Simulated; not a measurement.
# CsH (Fm-3m): further runs

One crystal, CsH, is run at these levels: r2SCAN, PBE; tasks: single point, equation of state, Born charges and dielectric tensor.

All numbers are computed with an electronic-structure code; they aren't measurements. Logs are shortened: lines on timing, memory, paths and dates and some standing lists are left out, and cuts for length are marked.

## 1. Starting point

The structure is cubic, space group Fm-3m (No. 225). The conventional cell has a = 6.376 Å, b = 6.376 Å, c = 6.376 Å, α = 90.00°, β = 90.00°, γ = 90.00°. Around Cs (site symmetry m-3m) lie 6 H at 3.19 Å. H (site symmetry m-3m) has 6 Cs at 3.19 Å as nearest neighbours.

## 2. Single point, r2SCAN, 30.46 Å³/atom (volume scaled by 0.94)

Input file input.yaml:

```yaml
crystal:
  lattice:
    - [0.0, 3.1229205146, 3.1229205146]
    - [3.1229205146, 0.0, 3.1229205146]
    - [3.1229205146, 3.1229205146, 0.0]
  atoms:
    - { symbol: Cs, position: [0.0, 0.0, 0.0] }
    - { symbol: H, position: [0.5, 0.5, 0.5] }
hamiltonian:
  xc: r2scan
  pseudopotentials: { kind: paw }
kpoints:
  mp_grid: { grid: [7, 7, 7] }
scf:
  occupations: { method: fermi_dirac, width: 0.05 }
output:
  forces: true
  stress: true
  eigenvalues: true
  write_density: true
  write_potential: true
  elf: true
  volumetric_format: npy
```

Potentials or basis: built-in PAW.

Command:

```console
dft run input.yaml --threads 2 --pin off --max-ram 5632MiB --backend cpu --events-out ev --progress --plain --runs-dir out
```

The program printed:

```text
Warning: RAYON_NUM_THREADS=2 ignored (pool sized by the plan → 2); use --threads N
Engine: dft, aarch64-unknown-linux-gnu
Pseudopotentials: kind: paw
Pseudopotential: Cs, paw, valence charge 9, recommended cutoff 500 eV (meta_gga), Cs.paw
Pseudopotential: H, paw, valence charge 1, recommended cutoff 500 eV (meta_gga), H.paw
Functional definition: r2SCAN
  parameter k0 = 0.174
  parameter k1 = 0.065
  parameter a1 = 4.9479
  exchange = r2scan_x(k0 = k0, k1 = k1, a1 = a1)
  correlation = r2scan_c
Crystal: 2 atoms, lattice volume = 60.913 Å³
Basis set: ecut = 500 eV, 1471 PW (Γ), exchange–correlation on 144×144×144 points (64 copies of the dense FFT grid, shifted against one another)
Bands: 9, of which v1, the nominal top of the filled ones, is band 5 counted from 1 (4 counted from 0)
Symmetry: 48 space group operations
Space group: Fm-3m (ITA 225), of the structure as read, at distance tolerance 3.9e-5 Å
k-points: 20 of 343
Non-local potential: Cs, projectors of the file, l = 0: 3, l = 1: 2, l = 2: 2, l = 3: 2
Non-local potential: H, projectors of the file, l = 0: 2, l = 1: 1
PAW form: soft (Blöchl's): semilocal exchange-correlation on the pseudo side does not see the compensation charge
PAW frozen core: Cs, regenerated for the run's functional (the file was generated under x = pbe(κ = 0.804, μ = 0.2195149727645171), c = pbe(β = 0.06672455060314922))
PAW one-centre angular grid: Cs, 302 points (default); XC on 160 Gauss nodes
PAW one-centre angular grid: H, 302 points (default); XC on 160 Gauss nodes
Initial density: superposition of atomic densities (neutral atoms: chi_scale 0, normalization atom), corrected by the library's trained network
Initial wavefunctions: pseudopotential atomic-orbital guess
Functional: x = r2scan, c = r2scan; τ floored in thin density (d = 2e-4 eV/Å³)
SCF iter   1: F=—  HF=-5702.377134 eV  |F-HF|=—  |Δ(HF+E_count)|=         —  Δρ=3.59e-3  dr2=1.14e-2  dr2_τ=8.46e-4  ethr=1.77e-3  ⟨swp⟩=6.3  Hψ=1572  notcnv=0
preconditioner: auto → none  [insulator: Δε(μ)=2.935 eV  Ē_g=12.168 eV  σ=0.050 eV  W_gap=1.00  n_scr=14 (ndim 8)  ℏωp=13.5 eV  f_vac=0.013  D(μ)=0.00/eV (n_scr^D=0)  ε∞_Penn≈2.2]
SCF iter   2: F=—  HF=-5702.382376 eV  |F-HF|=—  |Δ(HF+E_count)|=   5.24e-3  Δρ=9.92e-4  dr2=4.16e-4  dr2_τ=7.91e-5  ethr=1.14e-4  ⟨swp⟩=2.7  Hψ=522  notcnv=0
SCF iter   3: F=—  HF=-5702.382476 eV  |F-HF|=—  |Δ(HF+E_count)|=   9.95e-5  Δρ=3.80e-4  dr2=3.93e-5  dr2_τ=8.53e-6  ethr=4.16e-6  ⟨swp⟩=2.1  Hψ=275  notcnv=0
SCF iter   4: F=—  HF=-5702.382522 eV  |F-HF|=—  |Δ(HF+E_count)|=   4.62e-5  Δρ=4.01e-5  dr2=4.87e-7  dr2_τ=3.58e-8  ethr=3.93e-7  ⟨swp⟩=2.6  Hψ=280  notcnv=0
iter 5 did not close the SCF: its close was put off for the readings that it lacked (scf_convergence_deferred on its scf_iter line)
SCF iter   5: F=-5702.382523 eV  HF=-5702.382523 eV  |F-HF|=4.76e-8  |Δ(HF+E_count)|=   7.56e-7  Δρ=7.00e-6  dr2=1.90e-8  dr2_τ=1.76e-9  ethr=4.87e-9  ⟨swp⟩=2.1  Hψ=268  notcnv=0
SCF iter   6: F=-5702.382523 eV  HF=-5702.382523 eV  |F-HF|=7.47e-9  |Δ(HF+E_count)|=   4.44e-8  Δρ=2.10e-6  dr2=1.30e-9  dr2_τ=3.07e-10  ethr=1.90e-10  ⟨swp⟩=6.3  Hψ=1080  notcnv=0
SCF 1 converged in 6 iterations: F = -5702.382523 eV  dr2 = 1.30e-9
SCF converged after 6 iterations
Free energy (F): -5702.382523 eV
Harris-Foulkes:  -5702.382523 eV  (|F-HF|=7.47e-9)
Internal energy: -5702.382523 eV  (E = F + TS)
E sigma→0 (E₀):  -5702.382523 eV
Fermi energy:    4.892696 eV
--- Per-component energies (eV) ---
  E_band       = -60.812189
  E_kinetic    = 156.080059
  E_local      = -251.103793  (includes V_loc(G=0)·N_el)
  E_nonlocal   = 30.572682
  E_hartree    = 83.822114
  E_xc         = -172.090393
  E_vxc        = -150.845178  (∫ρ·V_xc dr)
  E_paw        = -5093.719344  (= ΣΔE_a)
  E_vpaw       = -20.309207  (= ΣTr[D̂ρ^β])
  E_aug_tail   = -0.000401  (compensation charges beyond the density's cutoff)
  E_vtau       = 7.149709  (kinetic-family band-sum trace: ∫τ·v_τ [+ j·A + Jᵃ·Aᵃ] dr)
  E_ewald      = -455.993327
  E_core_change = 0.049879  (= ΣΔE_core)
  E_smearing   = -0.000000  (= −TS)
  E_closure    = 0.000000  (closes the sum)
  Σ components = -5702.382523   (vs F -5702.382523, Δ=0.00e0)
--- Forces (eV/Å), atoms counted from 1 ---
  atom   1  Cs    -0.00000000     0.00000000    -0.00000000
  atom   2  H      0.00000000    -0.00000000    -0.00000000
  max |Σ_I F_I| component: 2.71e-31 eV/Å
--- Stress (GPa, compression-positive) ---
        0.691260       0.000000      -0.000000
        0.000000       0.691260       0.000000
       -0.000000       0.000000       0.691260
  P = ⅓ Tr σ = 0.6913 GPa (6.913 kbar)
--- Band table (eV; the first three rows and the last of 20) ---
  k-point 0: bands = ["-18.5145", "-4.5452", "-4.5452", "-4.5452", "1.8029", "9.2597", "9.2597", "9.2597", "10.1487"]
  k-point 1: bands = ["-18.4951", "-4.7608", "-4.5661", "-4.5661", "2.1301", "8.5413", "9.4009", "9.4009", "9.8790"]
  k-point 2: bands = ["-18.4511", "-5.1929", "-4.6123", "-4.6123", "2.8460", "7.2353", "9.2054", "9.2054", "10.1756"]
  k-point 19: bands = ["-18.3791", "-5.1733", "-5.1481", "-4.8499", "2.7717", "7.7051", "8.4580", "9.6672", "12.0565"]
```

Run time: 1.7 s. Hardware: 2 threads of Arm Neoverse V2, shared host; peak memory 0.49 GiB.

What came out:

* Free energy: -5702.3825 eV
* Pressure: 0.7 GPa
* Band gap on the k mesh: 2.85 eV, direct

Caveat: odd divisions of the mesh miss points on the zone boundary, where band edges often lie, so the gap on the mesh can be too wide; spin-orbit coupling is left out, which moves the levels of the heavy elements; the PAW data sets come from PBE, with cores solved anew for the run's functional, which leaves a small shift of forces and pressure.

## 3. Single point, r2SCAN, 31.10 Å³/atom (volume scaled by 0.96)

Input file input.yaml:

```yaml
crystal:
  lattice:
    - [0.0, 3.1449136372, 3.1449136372]
    - [3.1449136372, 0.0, 3.1449136372]
    - [3.1449136372, 3.1449136372, 0.0]
  atoms:
    - { symbol: Cs, position: [0.0, 0.0, 0.0] }
    - { symbol: H, position: [0.5, 0.5, 0.5] }
hamiltonian:
  xc: r2scan
  pseudopotentials: { kind: paw }
kpoints:
  mp_grid: { grid: [7, 7, 7] }
scf:
  occupations: { method: fermi_dirac, width: 0.05 }
output:
  forces: true
  stress: true
  eigenvalues: true
```

Potentials or basis: built-in PAW.

Command:

```console
dft run input.yaml --threads 2 --pin off --max-ram 5632MiB --backend cpu --events-out ev --progress --plain --runs-dir out
```

Wall time 1.5 s (2 threads of Arm Neoverse V2, shared host); peak memory 0.49 GiB.

The run converged. Its results:

```
Free energy            : -5702.3871 eV
Pressure               : 0.4 GPa
Band gap on the k mesh : 2.87 eV, direct
```

Caveat: odd divisions of the mesh miss points on the zone boundary, where band edges often lie, so the gap on the mesh can be too wide; spin-orbit coupling is left out, which moves the levels of the heavy elements; the PAW data sets come from PBE, with cores solved anew for the run's functional, which leaves a small shift of forces and pressure.

## 4. Single point, r2SCAN, 31.75 Å³/atom (volume scaled by 0.98)

Changes to input.yaml since step 3:

```diff
@@ -2,5 +2,5 @@
   lattice:
-    - [0.0, 3.1449136372, 3.1449136372]
-    - [3.1449136372, 0.0, 3.1449136372]
-    - [3.1449136372, 3.1449136372, 0.0]
+    - [0.0, 3.1666033822, 3.1666033822]
+    - [3.1666033822, 0.0, 3.1666033822]
+    - [3.1666033822, 3.1666033822, 0.0]
   atoms:
@@ -19 +19,5 @@
   eigenvalues: true
+  write_density: true
+  write_potential: true
+  elf: true
+  volumetric_format: npy
```

Command:

```console
dft run input.yaml --threads 2 --pin off --max-ram 5632MiB --backend cpu --events-out ev --progress --plain --runs-dir out
```

Run time: 1.7 s. Hardware: 2 threads of Arm Neoverse V2, shared host; peak memory 0.49 GiB.

Results (log left out):

```yaml
Free_energy: -5702.3898 eV
Pressure: 0.2 GPa
Band_gap_on_the_k_mesh: 2.89 eV, direct
```

Caveat: odd divisions of the mesh miss points on the zone boundary, where band edges often lie, so the gap on the mesh can be too wide; spin-orbit coupling is left out, which moves the levels of the heavy elements; the PAW data sets come from PBE, with cores solved anew for the run's functional, which leaves a small shift of forces and pressure.

## 5. Single point, r2SCAN, 32.40 Å³/atom

Input file input.yaml:

```yaml
crystal:
  lattice:
    - [0.0, 3.188, 3.188]
    - [3.188, 0.0, 3.188]
    - [3.188, 3.188, 0.0]
  atoms:
    - { symbol: Cs, position: [0.0, 0.0, 0.0] }
    - { symbol: H, position: [0.5, 0.5, 0.5] }
hamiltonian:
  xc: r2scan
  pseudopotentials: { kind: paw }
kpoints:
  mp_grid: { grid: [7, 7, 7] }
scf:
  occupations: { method: fermi_dirac, width: 0.05 }
output:
  forces: true
  stress: true
  eigenvalues: true
```

Command:

```console
dft run input.yaml --threads 2 --pin off --max-ram 5632MiB --backend cpu --events-out ev --progress --plain --runs-dir out
```

Run time: 1.5 s. Hardware: 2 threads of Arm Neoverse V2, shared host; peak memory 0.49 GiB.

The run converged. Its results:

```yaml
Free_energy: -5702.3907 eV
Pressure: 0.0 GPa
Band_gap_on_the_k_mesh: 2.91 eV, direct
```

Caveat: odd divisions of the mesh miss points on the zone boundary, where band edges often lie, so the gap on the mesh can be too wide; spin-orbit coupling is left out, which moves the levels of the heavy elements; the PAW data sets come from PBE, with cores solved anew for the run's functional, which leaves a small shift of forces and pressure.

## 6. Single point, r2SCAN, 33.05 Å³/atom (volume scaled by 1.02)

Changes to input.yaml since step 5:

```diff
@@ -2,5 +2,5 @@
   lattice:
-    - [0.0, 3.188, 3.188]
-    - [3.188, 0.0, 3.188]
-    - [3.188, 3.188, 0.0]
+    - [0.0, 3.2091131981, 3.2091131981]
+    - [3.2091131981, 0.0, 3.2091131981]
+    - [3.2091131981, 3.2091131981, 0.0]
   atoms:
```

Potentials or basis: built-in PAW.

Command:

```console
dft run input.yaml --threads 2 --pin off --max-ram 5632MiB --backend cpu --events-out ev --progress --plain --runs-dir out
```

Wall time 1.5 s (2 threads of Arm Neoverse V2, shared host); peak memory 0.49 GiB.

The run converged. Its results:

```
Free energy            : -5702.3900 eV
Pressure               : -0.2 GPa
Band gap on the k mesh : 2.93 eV, direct
```

Caveat: odd divisions of the mesh miss points on the zone boundary, where band edges often lie, so the gap on the mesh can be too wide; spin-orbit coupling is left out, which moves the levels of the heavy elements; the PAW data sets come from PBE, with cores solved anew for the run's functional, which leaves a small shift of forces and pressure.

## 7. Single point, r2SCAN, 33.70 Å³/atom (volume scaled by 1.04)

Changes to input.yaml since step 6:

```diff
@@ -2,5 +2,5 @@
   lattice:
-    - [0.0, 3.2091131981, 3.2091131981]
-    - [3.2091131981, 0.0, 3.2091131981]
-    - [3.2091131981, 3.2091131981, 0.0]
+    - [0.0, 3.2299521794, 3.2299521794]
+    - [3.2299521794, 0.0, 3.2299521794]
+    - [3.2299521794, 3.2299521794, 0.0]
   atoms:
```

Command:

```console
dft run input.yaml --threads 2 --pin off --max-ram 5632MiB --backend cpu --events-out ev --progress --plain --runs-dir out
```

It took 1.5 s on 2 threads of Arm Neoverse V2, shared host; peak memory 0.49 GiB.

It converged, with:

```yaml
Free_energy: -5702.3880 eV
Pressure: -0.3 GPa
Band_gap_on_the_k_mesh: 2.94 eV, direct
```

Caveat: odd divisions of the mesh miss points on the zone boundary, where band edges often lie, so the gap on the mesh can be too wide; spin-orbit coupling is left out, which moves the levels of the heavy elements; the PAW data sets come from PBE, with cores solved anew for the run's functional, which leaves a small shift of forces and pressure.

## 8. Single point, r2SCAN, 34.34 Å³/atom (volume scaled by 1.06)

Changes to input.yaml since step 7:

```diff
@@ -2,5 +2,5 @@
   lattice:
-    - [0.0, 3.2299521794, 3.2299521794]
-    - [3.2299521794, 0.0, 3.2299521794]
-    - [3.2299521794, 3.2299521794, 0.0]
+    - [0.0, 3.2505256779, 3.2505256779]
+    - [3.2505256779, 0.0, 3.2505256779]
+    - [3.2505256779, 3.2505256779, 0.0]
   atoms:
```

Command:

```console
dft run input.yaml --threads 2 --pin off --max-ram 5632MiB --backend cpu --events-out ev --progress --plain --runs-dir out
```

Wall time 1.5 s (2 threads of Arm Neoverse V2, shared host); peak memory 0.5 GiB.

Results (log left out):

```
Free energy            : -5702.3846 eV
Pressure               : -0.5 GPa
Band gap on the k mesh : 2.96 eV, direct
```

Caveat: odd divisions of the mesh miss points on the zone boundary, where band edges often lie, so the gap on the mesh can be too wide; spin-orbit coupling is left out, which moves the levels of the heavy elements; the PAW data sets come from PBE, with cores solved anew for the run's functional, which leaves a small shift of forces and pressure.

## 9. Equation of state, r2SCAN

Potentials or basis: built-in PAW.

This step only gathers the single runs of the series.

Results:

```yaml
Equilibrium_volume: 32.45 Å³/atom
Bulk_modulus: 9.7 GPa
Pressure_derivative_of_the_bulk_modulus: 3.8
```

Energy against volume, from the lowest point:
```
volume (Å³/atom)  energy (meV/atom)
          30.457               4.09
          31.105               1.80
          31.753               0.47
          32.401               0.00
          33.049               0.32
          33.697               1.36
          34.345               3.05
```

Caveat: the PAW data sets were made with another functional, which shifts forces and pressure a little.

(Part 1 of 2 ends here.)
